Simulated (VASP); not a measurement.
# ZnO: single point with HSE06

ZnO:

```
CELL_PARAMETERS angstrom
3.28650 -5.69239 5.30039
3.28650 5.69239 5.30039
-6.57300 0.00000 5.30039
ATOMIC_POSITIONS crystal
Zn 0.49994 0.33328 0.66661
Zn 0.83328 0.66661 0.99994
Zn 0.16661 0.49994 0.83328
Zn 0.66661 0.49994 0.33328
Zn 0.99994 0.33328 0.16661
Zn 0.33328 0.66661 0.49994
Zn 0.66661 0.99994 0.83328
Zn 0.99994 0.83328 0.66661
Zn 0.33328 0.16661 0.99994
Zn 0.49994 0.83328 0.16661
Zn 0.83328 0.16661 0.49994
Zn 0.16661 0.99994 0.33328
Zn 0.83328 0.49994 0.66661
Zn 0.16661 0.83328 0.99994
Zn 0.49994 0.66661 0.83328
Zn 0.99994 0.66661 0.33328
Zn 0.33328 0.49994 0.16661
Zn 0.66661 0.83328 0.49994
Zn 0.99994 0.16661 0.83328
Zn 0.33328 0.99994 0.66661
Zn 0.66661 0.33328 0.99994
Zn 0.83328 0.99994 0.16661
Zn 0.16661 0.33328 0.49994
Zn 0.49994 0.16661 0.33328
O 0.62639 0.29306 0.45973
O 0.95973 0.62639 0.79306
O 0.29306 0.45973 0.62639
O 0.79306 0.45973 0.12639
O 0.12639 0.29306 0.95973
O 0.45973 0.62639 0.29306
O 0.79306 0.95973 0.62639
O 0.12639 0.79306 0.45973
O 0.45973 0.12639 0.79306
O 0.62639 0.79306 0.95973
O 0.95973 0.12639 0.29306
O 0.29306 0.95973 0.12639
O 0.62639 0.45973 0.79306
O 0.95973 0.79306 0.12639
O 0.29306 0.62639 0.95973
O 0.79306 0.62639 0.45973
O 0.12639 0.45973 0.29306
O 0.45973 0.79306 0.62639
O 0.79306 0.12639 0.95973
O 0.12639 0.95973 0.79306
O 0.45973 0.29306 0.12639
O 0.62639 0.95973 0.29306
O 0.95973 0.29306 0.62639
O 0.29306 0.12639 0.45973
```

- Program: VASP 6.6.1
- Task: single point
- Functional: HSE06
- Potentials or basis: VASP PAW PBE potentials, release 64 (Zn, O)
- Cutoff: 400 eV
- k mesh: 1 × 1 × 1
- Occupations: gaussian, width 0.01 eV
- Spin: no spin polarisation
- Grid for exact exchange (PRECFOCK): Fast
- Screening parameter: 0.2 1/A
- Further INCAR settings: PREC = Normal; LREAL = Auto; ALGO = Normal; EDIFF = 1e-06

```json
{
 "Largest force": "0.015 eV/Å",
 "Band gap on the k mesh": "2.48 eV"
}
```

Forces in eV/Å, atoms in the order of the input:
```
Zn   0.000  0.000  0.015
Zn   0.000  0.000  0.015
Zn   0.000  0.000  0.015
Zn   0.000  0.000  0.015
Zn   0.000  0.000  0.015
Zn   0.000  0.000  0.015
Zn   0.000  0.000  0.015
Zn   0.000  0.000  0.015
Zn   0.000  0.000  0.015
Zn   0.000  0.000  0.015
Zn   0.000  0.000  0.015
Zn   0.000  0.000  0.015
Zn   0.000  0.000  0.015
Zn   0.000  0.000  0.015
Zn   0.000  0.000  0.015
Zn   0.000  0.000  0.015
Zn   0.000  0.000  0.015
Zn   0.000  0.000  0.015
Zn   0.000  0.000  0.015
Zn   0.000  0.000  0.015
Zn   0.000  0.000  0.015
Zn   0.000  0.000  0.015
Zn   0.000  0.000  0.015
Zn   0.000  0.000  0.015
O    0.000  0.000 -0.015
O    0.000  0.000 -0.015
O    0.000  0.000 -0.015
O    0.000  0.000 -0.015
O    0.000  0.000 -0.015
O    0.000  0.000 -0.015
O    0.000  0.000 -0.015
O    0.000  0.000 -0.015
O    0.000  0.000 -0.015
O    0.000  0.000 -0.015
O    0.000  0.000 -0.015
O    0.000  0.000 -0.015
O    0.000  0.000 -0.015
O    0.000  0.000 -0.015
O    0.000  0.000 -0.015
O    0.000  0.000 -0.015
O    0.000  0.000 -0.015
O    0.000  0.000 -0.015
O    0.000  0.000 -0.015
O    0.000  0.000 -0.015
O    0.000  0.000 -0.015
O    0.000  0.000 -0.015
O    0.000  0.000 -0.015
O    0.000  0.000 -0.015
```

Levels at points of the mesh, in eV from the valence-band top:
| k point | band 213 | band 214 | band 215 | band 216 | band 217 | band 218 | band 219 | band 220 |
| --- | --- | --- | --- | --- | --- | --- | --- | --- |
| (0.00, 0.00, 0.00) | -0.79 | -0.07 | 0.00 | 0.00 | 2.48 | 6.17 | 6.17 | 6.17 |

Core levels (eV, on the scale of the bands):
```
atom                                                  levels
1 Zn  1s -9516.0, 2s -1149.5, 2p -995.2, 3s -121.7, 3p -75.9
2 Zn  1s -9516.0, 2s -1149.5, 2p -995.2, 3s -121.7, 3p -75.9
3 Zn  1s -9516.0, 2s -1149.5, 2p -995.2, 3s -121.7, 3p -75.9
4 Zn  1s -9516.0, 2s -1149.5, 2p -995.2, 3s -121.7, 3p -75.9
5 Zn  1s -9516.0, 2s -1149.5, 2p -995.2, 3s -121.7, 3p -75.9
6 Zn  1s -9516.0, 2s -1149.5, 2p -995.2, 3s -121.7, 3p -75.9
```

Wall time 11 min on 1 × NVIDIA H100 80GB with 1 thread of AMD EPYC 7R13 Processor (Zen 3), with other jobs on the host, peak memory 1.2 GiB.

Caveat: the k mesh is coarse (spacing up to 0.75 Å⁻¹), so the values aren't converged, least of all with exact exchange; the PAW data sets were made with another functional, which shifts forces and pressure a little; an odd mesh through Γ misses points on the zone boundary, where band edges often lie.
